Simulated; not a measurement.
HgPd (P4/mmm), DFT, PBE, PAW with the program's default frozen-core files, scalar-relativistic.

Command: `dft run input.yaml --threads 1 --pin off --max-ram 3072MiB --backend cpu --events-out ev --progress --plain --runs-dir out`

```yaml
crystal:
  lattice:
    - [3.026, 0.0, 0.0]
    - [0.0, 3.026, 0.0]
    - [0.0, 0.0, 3.702]
  atoms:
    - { symbol: Hg, position: [0.0, 0.0, 0.0] }
    - { symbol: Pd, position: [0.5, 0.5, 0.5], spin: 0.37 }
magnetization:
  spin_polarized: true
  initial_magnetization: 0.37
  spin_locking: { lock_magnetization: hard }
kpoints:
  mp_grid: { grid: [10, 10, 8] }
scf:
  occupations: { method: fixed }
  max_iter: 50
  lower_state_search: "off"
hamiltonian:
  xc: pbe
  pseudopotentials: { kind: paw }
output:
  forces: true
  stress: true
  eigenvalues: true
```

Q: How does this run end?

A: The program refused the input. Fixed occupations need whole electron counts in each spin channel, which a fractional held moment doesn't give.
```
Error: inconsistent input (scf.occupations.method, magnetization.initial_magnetization): a σ = 0 step fill (method: fixed, or a smearing width below the step floor) with lock_magnetization: hard fills the spin channels independently at N_up = (N_el + M)/2 = 19.185 and N_down = (N_el − M)/2 = 18.815 (N_el = 38, M = 0.37) — both must be integers for a σ = 0 step fill; set magnetization.initial_magnetization to an even integer, or use a smearing method with a finite width, such as fermi_dirac
```

The run behind this (2 atoms in its input) lasted 0.06 s of wall time on one thread of Arm Neoverse V2, with a peak memory of 0.073 GiB. The host was shared, so the time is rough. The program was a development build.
